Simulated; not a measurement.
Wanted: the native input for a run.

| Property | Result |
| --- | --- |
| Task | electrostatic potential |
| Functional | r2SCAN |
| Dispersion | D3(BJ) |
| Potentials or basis | NC |
| Cutoff | 1230 eV (not typed: the program's choice for these potentials) |
| k mesh | 10 × 10 × 8 |
| Occupations | methfessel-paxton, width 0.05 eV |
| Spin | spin-orbit coupling, no magnetisation |
| Hubbard terms | Nb d U = 2 eV |
| Hubbard projectors | ortho-atomic |
| Double counting | amf |

The system is NbB2.

```
Nb B
1.0
     3.08600    0.00000    0.00000
    -1.54300    2.67255    0.00000
     0.00000    0.00000    3.30600
Nb B
1 2
Direct
  0.00000 0.00000 0.00000
  0.66667 0.33333 0.50000
  0.33333 0.66667 0.50000
```

One way to write it, as run:

input.yaml

```yaml
crystal:
  lattice:
    - [3.086, 0.0, 0.0]
    - [-1.543, 2.6725543961, 0.0]
    - [0.0, 0.0, 3.306]
  atoms:
    - { symbol: Nb, position_ang: [0.0, 0.0, 0.0] }
    - { symbol: B, position_ang: [1.543, 0.890851465, 1.653] }
    - { symbol: B, position_ang: [0.0, 1.781702931, 1.653] }
hamiltonian:
  xc: r2scan
  pseudopotentials: { kind: nc_fr }
  dispersion: d3bj
  hubbard:
    sites: [{ species: Nb, l: d, u_eff: 2.0 }]
    projectors: ortho-atomic
    double_counting: amf
magnetization:
  noncollinear: true
  spin_orbit: true
kpoints:
  mp_grid: { grid: [10, 10, 8] }
scf:
  occupations: { method: methfessel_paxton, width: 0.05 }
output:
  forces: true
  stress: true
  eigenvalues: true
  write_density: true
  write_potential: true
  elf: true
  volumetric_format: npy
```

Potentials or basis: NC.

Command:

```bash
$ dft run input.yaml --threads 2 --pin off --max-ram 5120MiB --backend cpu --events-out ev --progress --plain --runs-dir out
```

Results of the run:

```yaml
Pressure: 1.6 GPa
Band_gap_on_the_k_mesh: none (metal or under the smearing width)
```

Caveat: the potentials were made for another functional, which shifts forces and pressure; U without spin polarisation on a metal has little footing; pairwise dispersion overbinds metals, which lowers pressure and volume; the U is typed as a test and isn't derived for this compound; the dispersion damping was fitted for another functional or another form of the correction.

Run time: 75 s on 2 threads of Arm Neoverse V1, with other jobs on the host, peak memory 1.2 GiB.
